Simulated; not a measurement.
NiTe2 (Melonite):

```
Te Ni
1.0
     3.86100    0.00000    0.00000
    -1.93050    3.34372    0.00000
     0.00000    0.00000    5.29700
Te Ni
2 1
Direct
  0.66667 0.33333 0.75000
  0.33333 0.66667 0.25000
  0.00000 0.00000 0.00000
```

- Program: an electronic-structure code
- Task: relaxation of cell and atoms
- Functional: r2SCAN
- Potentials or basis: built-in PAW
- Cutoff: 500 eV (not typed: the program's choice for these potentials)
- k mesh: 8 × 8 × 5
- Occupations: fermi-dirac, width 0.05 eV
- Spin: collinear spin, ferromagnetic start
- Starting moments: [0.0, 0.0, 1.0] μB

At the start: volume 22.79 Å³/atom.

Q: How do energy, volume and symmetry change on relaxing?

A: It ends after 7 steps and the volume is 23.58 Å³/atom (+3.5 %); space group P-3m1 (No. 164, to 0.05 Å); moment 0.00 μB per cell.

Step by step:
```csv
step,energy change (eV),largest force (eV/Å),volume (Å³)
1,0.0000,0.2178,68.38
2,-0.0098,0.0366,69.95
3,-0.0106,0.0031,70.07
4,-0.0112,0.0067,70.51
5,-0.0111,0.0187,70.90
6,-0.0112,0.0000,70.75
7,-0.0122,0.0001,70.75
```

Final structure:
```
Te Ni
1.0
     3.85912    0.00000    0.00000
    -1.92956    3.34210    0.00000
     0.00000    0.00000    5.48527
Te Ni
2 1
Direct
  0.66667 0.33333 0.76301
  0.33333 0.66667 0.23699
  0.00000 0.00000 0.00000
```

Caveat: the magnetic or orbital state may not be the lowest; the plane-wave basis is chosen anew once the cell has moved, so the energies of steps on either side of that aren't comparable; the PAW data sets come from PBE, with cores solved anew for the run's functional, which leaves a small shift of forces and pressure; the starting moments weren't kept.

Run time: the r2SCAN cell relaxation behind this (3 atoms in its input) needed 3.6 min on 2 threads of Arm Neoverse V1, with a peak memory of 0.68 GiB. Command: `dft run input.yaml --threads 2 --pin off --max-ram 5632MiB --backend cpu --events-out ev --progress --plain --runs-dir out`. The host was shared, and the program was a development build.
